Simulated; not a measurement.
# GaIr: changes ranked by their effect on the pressure

```yaml
crystal:
  lattice:
    - [3.00400, 0.00000, 0.00000]
    - [0.00000, 3.00400, 0.00000]
    - [0.00000, 0.00000, 3.00400]
  atoms:
    - { symbol: Ga, position: [0.00000, 0.00000, 0.00000] }
    - { symbol: Ir, position: [0.50000, 0.50000, 0.50000] }
```

Atoms are numbered in the order listed.

The conventional cell has a = 3.004 Å, b = 3.004 Å, c = 3.004 Å, α = 90.00°, β = 90.00°, γ = 90.00°. Ga (atom 1) is surrounded by 8 Ir at 2.60 Å. Ir (atom 2) has 8 Ga at 2.60 Å as nearest neighbours.

The cell comes from COD entry 1523837, which wasn't checked; take it as a given geometry.

The calculation used DFT, PBE, all-electron LAPW, scalar-relativistic.

Sampling and basis: a Γ-centred 12×12×12 k mesh, Fermi–Dirac smearing of 0.05 eV, basis error target 0.25 meV/atom, no spin polarisation.

Spin–orbit coupling is off unless a change turns it on.

In this reference run the pressure is 12.9 GPa (positive in compression). Each change below is made alone, on the same k mesh, with fractional coordinates held unless an atom is moved; x, y and z are the Cartesian axes.

(1) One change shifts the pressure by +0.3 GPa. Which?
A. spin-orbit coupling on
B. equal xy, yz and zx engineering shear strains of -4 %
C. functional r2scan
D. volume scaled by 0.97
E. functional pbesol
F. no relativity

## Answers

(1) A. The others give: no relativity, +16.8 GPa; functional r2scan, -7.3 GPa; functional pbesol, -8.9 GPa; volume scaled by 0.97, +9.1 GPa; equal xy, yz and zx engineering shear strains of -4 %, +1.6 GPa.

Timing: 7 timed runs behind this (inputs of 2 atoms) took 14 s to 2.8 min of wall time each (median 26 s), on one thread of AMD EPYC 9R45 (Zen 5) or Intel Xeon 6975P-C (Granite Rapids), where recorded. Launch command: `dft run input.yaml --threads 1 --pin off --max-ram 2048MiB --backend cpu --events-out ev --progress --plain --runs-dir out`. Some hosts were shared, so the times are rough. The program was a development build.
